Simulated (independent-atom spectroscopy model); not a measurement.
**AlTlF₄: X-ray fluorescence**

Material: AlTlF₄, density 5.976 g/cm³ (from a cell in the Crystallography Open Database). Calculated with the Sherman equation for a thick sample under monochromatic light: primary fluorescence only, ideal detector. Only a fixed set of main lines is modelled (Kα, Kβ; from Sc Lℓ, Lη, Lα, Lβ1-4,6,15, Lγ1-3; from Gd Mα and Mβ, which are rough), and Siegbahn partners within 80 eV are merged at their weighted mean. Lines under 1 keV or 0.3 % are left out.

Conditions: 17.479 keV photons, incidence 60°, take-off 40° from the surface.

```csv
energy (keV),assignment,relative intensity,depth (μm)
2.270,"Tl Mα1,2",2.3,1.1
2.362,Tl Mβ,1.5,1.2
8.953,Tl Lℓ,4.6,6.1
10.172,Tl Lα2,11.2,7.5
10.268,Tl Lα1,100.0,7.6
10.994,Tl Lη,1.9,8.4
11.812,Tl Lβ6,1.7,9.3
11.931,Tl Lβ4,6.6,9.4
12.213,Tl Lβ1,79.0,9.6
12.269,"Tl Lβ2,15",26.9,9.7
12.390,Tl Lβ3,7.7,9.8
14.291,Tl Lγ1,12.6,7.6
14.625,Tl Lγ2,1.4,7.9
14.738,Tl Lγ3,1.4,6.6
```

The depth is the 1/e sampling depth of each line in this geometry.

No peak is listed for Al, F: its lines are not excited, lie outside the range or fall under the cut.
